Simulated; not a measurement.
Crystal: WO3.

```
W O
1.0
     5.30310    0.00000    0.00000
     0.00000    5.30310    0.00000
     0.00000    0.00000    3.93480
W O
2 6
Cartesian
  0.0000 2.6515 0.2613
  2.6515 0.0000 3.6735
  0.0000 2.6515 1.9910
  2.6515 0.0000 1.9438
  1.3258 1.3258 0.0000
  3.9773 1.3258 0.0000
  3.9773 3.9773 0.0000
  1.3258 3.9773 0.0000
```

```yaml
Program: an electronic-structure code
Task: relaxation of cell and atoms
Functional: RPBE
Potentials_or_basis: built-in PAW
Cutoff: "420 eV (not typed: the program's choice for these potentials)"
k_mesh: 5 × 5 × 7
Occupations: fermi-dirac, width 0.05 eV
Spin: no spin polarisation
```

At the start: volume 13.83 Å³/atom.

Task: Where does the relaxation end?

Result: It ends after 13 steps and the volume is 14.90 Å³/atom (+7.7 %); space group P4/nmm (No. 129, to 0.05 Å).

Step by step:
```tsv
step	energy change (eV)	largest force (eV/Å)	volume (Å³)
1	0.0000	1.0647	110.66
2	-0.1630	0.2766	116.65
3	-0.1674	0.2335	116.53
4	-0.1739	0.0514	116.81
5	-0.1738	0.0371	117.25
6	-0.1731	0.0029	117.61
7	-0.2108	0.0016	117.61
8	-0.2108	0.0268	118.60
9	-0.2097	0.0606	118.95
10	-0.2097	0.0006	118.97
11	-0.2151	0.0004	118.97
12	-0.2144	0.0010	119.22
13	-0.2153	0.0008	119.22
```

Final structure:
```
W O
1.0
     5.34908    0.00000    0.00000
     0.00000    5.34908    0.00000
     0.00000    0.00000    4.16659
W O
2 6
Direct
  0.00000 0.50000 0.07602
  0.50000 0.00000 0.92398
  0.00000 0.50000 0.49337
  0.50000 0.00000 0.50663
  0.25000 0.25000 0.00000
  0.75000 0.25000 0.00000
  0.75000 0.75000 0.00000
  0.25000 0.75000 0.00000
```

Caveat: the plane-wave basis is chosen anew once the cell has moved, so the energies of steps on either side of that aren't comparable; the pressure holds a Pulay correction of +0.5 GPa for the finite cutoff; the PAW data sets come from PBE, with cores solved anew for the run's functional, which leaves a small shift of forces and pressure.

A run of the RPBE cell relaxation behind this (8 atoms in its input) took 24 s of wall time on 4 threads of Arm Neoverse V2, with a peak memory of 0.49 GiB. Command: `dft run input.yaml --threads 4 --pin off --max-ram 11264MiB --backend cpu --events-out ev --progress --plain --runs-dir out`. The host was shared with other jobs. The program was a development build.
